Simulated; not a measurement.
Runs of the program on In. The structure is hexagonal, space group P6_3/mmc (No. 194). Conventional cell: a = 3.335 Å, b = 3.335 Å, c = 5.509 Å, α = 90.00°, β = 90.00°, γ = 120.00°. Around In (site symmetry -6m2) lie 12 In at 3.34 to 3.36 Å. This isn't the form of In at room conditions, which is tetragonal.

| task | level | cutoff (eV) | pressure (GPa) | V0 of scaled cells (Å³/atom) | B0 (GPa) |
| --- | --- | --- | --- | --- | --- |
| equation of state | PBEsol | - | - | (a) | 44 |
| band structure | LDA | 168 | (b) | - | - |
| equation of state | r2SCAN | - | - | 26.38 | 41 |
| band structure | PBE | 168 | 1.5 | - | - |
| band structure | PBEsol | 168 | -1.4 | - | - |

Alike in all rows: potentials or basis all-electron LAPW, scalar-relativistic; no spin polarisation; cell as given; k mesh 9 × 9 × 5; smearing fermi-dirac 0.05 eV; basis error allowed 0.001 eV/atom.

Question: Fill in the values left out.

Answer: (a) 25.63; (b) -2.9.

Caveats: the cell was scaled at fixed shape and fractional positions, which overstates the stiffness of a crystal with free parameters, most of all of layers and chains (some runs).

Time and hardware: 5 timed runs behind this (inputs of 2 atoms) took 12 to 93 s of wall time each (median 15 s), on one thread of Intel Xeon at 2.7 GHz. Of these: PBEsol band structure, 12 s; r2SCAN equation of state, 93 s. This isn't a like-for-like benchmark. The hosts were shared, and the program was a development build.
